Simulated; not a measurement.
## AlAs: energy along a strain

AlAs, F-43m, a = 5.661 Å (as given, not relaxed at this level: -1.2 GPa). The program: LDA, PAW, 420 eV, Γ-centred 8×8×8 mesh on 2 atoms, Gaussian smearing 0.05 eV; no spin polarisation. Cell vectors (Å): 0.000 2.830 2.830; 2.830 0.000 2.830; 2.830 2.830 0.000. The cell is strained by x per cent times the pattern (0 0 0 0 0 1) in the order xx yy zz yz xz xy (engineering shears), with fractional coordinates held. y is the free energy over the start, V0 = 22.675 Å³/atom. Symmetry makes y even in x.

| x (%) | y (meV/atom) |
| --- | --- |
| -6.00 | ? |
| -3.00 | 4.71 |
| 0.00 | 0.00 |
| 0.75 | 0.29 |
| 1.50 | 1.18 |
| 2.25 | 2.65 |
| 3.75 | 7.37 |
| 4.50 | 10.62 |
| 5.25 | 14.46 |

Question: Fit y = c2 x² + c4 x⁴ to the other rows, get the stiffness along the pattern, and predict the missing energy.

Answer: Least squares on the rows shown. y = 0.52331 x² + 4.9675×10⁻⁵ x⁴. The clamped-ion stiffness p·C·p = 2 × 5.233 eV × 160.2 / 22.675 Å³ = 74 GPa, which is C66 in these axes (C44 of the cubic crystal) (second derivative at the start, which stands under stress). At x = -6.00 the fit asked for gives 18.90 meV/atom. The run gave 18.90 meV/atom, the same to the digits shown.

Timing: 9 of the runs behind this (LDA single point; inputs of 2 atoms) took 1.8 to 5.2 s of wall time each (median 5.1 s), on one thread (processor not recorded). Launch command: `dft run input.yaml --threads 1 --pin off --max-ram 1228MiB --backend cpu --events-out ev --progress --plain --runs-dir out`. The program was a development build.
